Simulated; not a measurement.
**PdSe2O5 — ¹⁷O NMR of the central transition**

Cell: a computed structure from the Materials Project (it need not be an observed phase), atoms as given.

```cif
data_PdSe2O5
_symmetry_space_group_name_H-M 'C2/c'
_symmetry_Int_Tables_number 15
_cell_length_a 12.2748
_cell_length_b 5.6874
_cell_length_c 7.1467
_cell_angle_alpha 90.000
_cell_angle_beta 106.891
_cell_angle_gamma 90.000
loop_
_atom_site_label
_atom_site_type_symbol
_atom_site_symmetry_multiplicity
_atom_site_Wyckoff_symbol
_atom_site_fract_x
_atom_site_fract_y
_atom_site_fract_z
Pd Pd 4 a 0.0000 0.0000 0.5000
Se Se 8 f 0.3621 0.0952 0.6831
O7 O 8 f 0.3723 0.7269 0.3765
O11 O 4 e 0.5000 0.0438 0.2500
O13 O 8 f 0.3724 0.2719 0.4973
```

One atom of each set is listed; the run and its k-mesh use a cell of 16 atoms with edges of 6.76, 6.76, 7.15 Å.

Level of theory: DFT, r2SCAN, plane waves and PAW, scalar-relativistic, 500 eV cutoff, Γ-centred 4×4×3 k-points, Fermi–Dirac smearing 0.02 eV.

¹⁷O has I = 5/2 and Q = -25.58 mb (Pyykkö 2018); at 18.8 T its Larmor frequency is ν₀ = 108.6 MHz. Only the quadrupole interaction is simulated: positions count from each site's isotropic chemical shift, and J coupling is left out, as are shift anisotropy and dipolar coupling, which fast spinning averages.

**Question.** Give C_Q, η, the quadrupolar product P_Q = |C_Q|(1 + η²/3)^½, the second-order isotropic shift and the breadth of the pattern (fast magic-angle spinning) for each O site.

**Answer.** 

| site | first shell | C_Q (MHz) | η | P_Q (MHz) | δ_QIS (ppm) | breadth (kHz) |
| --- | --- | --- | --- | --- | --- | --- |
| O7 | 1 Se at 1.69 Å, 1 Pd at 2.02 Å, angle 127° | -8.67 | 0.56 | 9.11 | -42.2 | 10.6 |
| O11 | 2 Se at 1.80 Å, angle 128°; also 2 Pd at 3.15 Å | -10.6 | 0.67 | 11.4 | -65.8 | 16.5 |
| O13 | 1 Se at 1.70 Å, 1 Pd at 2.03 Å, angle 127° | -8.65 | 0.59 | 9.14 | -42.5 | 10.7 |

δ_QIS = −(ν_Q²/30ν₀²)[I(I+1) − 3/4](1 + η²/3) × 10⁶ ppm with ν_Q = 3|C_Q|/[2I(2I−1)]; it falls as 1/B₀² in ppm, and the breadth as 1/B₀ in kHz.

The broadest static pattern spans 52 kHz. The table holds for spinning faster than that; slower spinning leaves sidebands.

At O7 and O13 V_zz points along the shorter of its two bonds, to Se (within 11°) in each case. At O11 V_zz runs parallel to the line that joins its two neighbours (within 1°).

The largest force is 0.3 eV/Å, so the atoms aren't at the calculated equilibrium and relaxing them would move these values. Without spin–orbit coupling (the program notes it for Pd) the gradients can shift by some per cent, and by up to a factor of two, as the program warns.

Time and hardware: the run behind this (16 atoms in its input) needed 82 s (wall time) on one thread of Arm Neoverse V1. The command was `dft run input.yaml --threads 1 --pin off --max-ram 2560MiB --backend cpu --events-out ev --progress --plain --runs-dir out`. The host was shared with other jobs. The program was a development build.
